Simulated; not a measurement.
**AlRh: the effect of functional**

The system is AlRh.

```
Rh Al
1.0
     2.97732    0.00000    0.00000
     0.00000    2.97732    0.00000
     0.00000    0.00000    2.97732
Rh Al
1 1
Direct
  0.50000 0.50000 0.50000
  0.00000 0.00000 0.00000
```

The cell comes from a database or a generator and needn't be the stable form of this composition.

Alike in all runs:

| Item | Value |
| --- | --- |
| Program | unnamed code |
| Task | band structure |
| Potentials or basis | built-in PAW |
| k mesh | 9 × 9 × 9 |
| Occupations | fermi-dirac, width 0.05 eV |
| Spin | no spin polarisation |

```csv
functional,cutoff,pressure (GPa)
LDA,420 eV (not typed: the program's choice for these potentials),-6.2
PBEsol,420 eV (not typed: the program's choice for these potentials),?
RPBE,420 eV (not typed: the program's choice for these potentials),8.5
revPBE,420 eV (not typed: the program's choice for these potentials),7.6
BLYP,420 eV (not typed: the program's choice for these potentials),11.6
r2SCAN,500 eV (not typed: the program's choice for these potentials),0.0
```

**Question.** What does the run with functional PBEsol give?

**Answer.** Pressure -1.2 GPa.

Caveats: the PAW data sets come from PBE, with cores solved anew for the run's functional, which leaves a small shift of forces and pressure.

Runs at the PBE level aren't shown here.

Wall times with 2 atoms in the input: LDA band structure, 0.88 s; BLYP band structure, 0.92 s; revPBE band structure, 0.95 s; PBEsol band structure, 0.96 s; RPBE band structure, 1.1 s; r2SCAN band structure, 2 s. They ran on 2 threads of Arm Neoverse V2. The times give a sense of scale, and aren't a controlled comparison. The hosts were shared, and the program was a development build.
